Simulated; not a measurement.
Runs of the program on Sn2Pt. The structure is cubic, space group Fm-3m (No. 225). Conventional cell: a = 6.425 Å, b = 6.425 Å, c = 6.425 Å, α = 90.00°, β = 90.00°, γ = 90.00°. Pt (site symmetry m-3m) is surrounded by 8 Sn at 2.78 Å. Sn (site symmetry -43m) is surrounded by 4 Pt at 2.78 Å.

| task | level | spin | cell | k mesh | cutoff (eV) | points for each segment of the path | gap on the mesh (eV) | pressure (GPa) |
| --- | --- | --- | --- | --- | --- | --- | --- | --- |
| band structure | BLYP | off | as given | 7 × 7 × 7 | 420 | 14 | none | 13.1 |
| band structure | r2SCAN | off | as given | 7 × 7 × 7 | 500 | 14 | none | 3.2 |
| relaxation of cell and atoms | RPBE | off | relaxed | 7 × 7 × 7 | 420 | - | none | 0.0 |
| band structure | PBEsol | SOC, no magnetisation | as given | 5 × 5 × 5 | 420 | 14 | none | 0.9 |
| band structure | revPBE | off | as given | 7 × 7 × 7 | 420 | 14 | none | (a) |

Alike in all rows: potentials or basis built-in PAW; smearing fermi-dirac 0.05 eV.

Fill in the values left out.

(a) 8.2.

Caveats: the PAW data sets come from PBE, with cores solved anew for the run's functional, which leaves a small shift of forces and pressure; spin-orbit coupling is left out, which moves the levels of the heavy elements (some runs); the plane-wave basis is chosen anew once the cell has moved, so the energies of steps on either side of that aren't comparable (some runs).

A k mesh can miss the band edges, and rows without SOC leave out spin-orbit coupling on Pt, Sn.

A gap of «none» marks a metal or a gap under the smearing width.

Wall times with 3 atoms in the input: BLYP band structure, 5.8 s; revPBE band structure, 8.7 s; RPBE cell relaxation, 9.1 s; r2SCAN band structure, 10 s; PBEsol band structure with spin-orbit coupling, 71 s. They ran on one thread of Intel Xeon at 2.3 GHz. Launch command: `dft run input.yaml --threads 1 --pin off --max-ram 3584MiB --backend cpu --events-out ev --progress --plain --runs-dir out`. This isn't a like-for-like benchmark. The hosts were shared, and the program was a development build.
